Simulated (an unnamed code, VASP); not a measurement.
Given: the input of a run of the unnamed code on MgTe.

input.yaml

```yaml
crystal:
  lattice:
    - [4.52, 0.0, 0.0]
    - [-2.26, 3.9144348251, 0.0]
    - [0.0, 0.0, 7.33]
  atoms:
    - { symbol: Te, position: [0.6666666667, 0.3333333333, 0.885] }
    - { symbol: Te, position: [0.3333333333, 0.6666666667, 0.385] }
    - { symbol: Mg, position: [0.6666666667, 0.3333333333, 0.5] }
    - { symbol: Mg, position: [0.3333333333, 0.6666666667, 0.0] }
hamiltonian:
  xc: pbe
  pseudopotentials: { kind: paw }
kpoints:
  mp_grid: { grid: [7, 7, 4] }
scf:
  occupations: { method: fermi_dirac, width: 0.05 }
output:
  forces: true
  stress: true
  eigenvalues: true
relax:
  f_tol: 0.01
  max_steps: 40
  cell: { stress_tol: 0.05 }
```

Potentials or basis: unnamed-code PAW.

Launch:

```sh
$ dft run input.yaml --threads 1 --pin off --max-ram 3584MiB --backend cpu --events-out ev --progress --plain --runs-dir out
```

Question: Set up the same calculation for VASP 6.6.1. Potentials there: VASP PAW PBE potentials, release 54 (Te, Mg).

Answer: As run (the cutoff follows the program's own potentials):

File INCAR:

```
PREC     = Accurate       # precision mode
ENCUT    = 580            # plane-wave cutoff, eV
EDIFF    = 1E-7           # SCF threshold, eV
ISMEAR   = -1             # smearing method
SIGMA    = 0.05           # smearing width, eV
LREAL    = False          # projectors in reciprocal space
LASPH    = True           # aspherical terms in the spheres
NELM     = 80             # most SCF steps
ALGO     = Fast           # electronic algorithm
ISIF     = 3              # what is computed and relaxed
LWAVE    = False          # write WAVECAR
LCHARG   = False          # write CHGCAR
GGA      = PE             # functional
IBRION   = 2              # ionic algorithm
NSW      = 40             # ionic steps
EDIFFG   = -0.02          # ionic threshold
```

The input KPOINTS:

```
Automatic mesh
0
Gamma
  7 7 4
```

Contents of POSCAR:

```
MgTe
1.0
    4.5200000000      0.0000000000      0.0000000000
   -2.2600000000      3.9144348251      0.0000000000
    0.0000000000      0.0000000000      7.3300000000
Te Mg
2 2
Direct
    0.6666666667      0.3333333333      0.8850000000
    0.3333333333      0.6666666667      0.3850000000
    0.6666666667      0.3333333333      0.5000000000
    0.3333333333      0.6666666667      0.0000000000
```

Potentials or basis: VASP PAW PBE potentials, release 54 (Te, Mg).

Launch:

```sh
$ cat potpaw_PBE.54/Te/POTCAR potpaw_PBE.54/Mg/POTCAR > POTCAR
$ mpirun -np 1 vasp_std > vasp.out
```

Both were run:

|  | VASP | unnamed code | unnamed code less VASP |
| --- | --- | --- | --- |
| gap on the k mesh at the Fermi level, each at its own relaxed structure (eV) | 2.37 | 2.37 | +0.002 |
| relaxed volume (Å³/atom) | 34.44 | 34.51 | +0.069 |
| relaxed cell length with the largest relative difference (Å) | 7.499 | 7.506 | +0.0076 |
| energy change over the relaxation (meV/atom) | -18 | -18 | -0.1 |

The two sets of potentials don't hold the same shells in valence.

Caveats: spin-orbit coupling is left out, which moves the levels of the heavy elements; odd divisions of the mesh miss points on the zone boundary, where band edges often lie, so the gap on the mesh can be too wide (unnamed code); the plane-wave basis is chosen anew once the cell has moved, so the energies of steps on either side of that aren't comparable (unnamed code). A hybrid or GW would open this gap; PBE tends to underestimate it. PBE usually gives volumes a little too large and moduli too small.

How long it took:

- unnamed code: 28 s of wall time on 1 thread of an Intel Xeon at 2.3 GHz, started by `dft run input.yaml --threads 1 --pin off --max-ram 3584MiB --backend cpu --events-out ev --progress --plain --runs-dir out`.

Each run was timed once on a shared host, so it is rough. The unnamed code's time covers its whole relaxation, of 5 steps. The unnamed code was a development build.
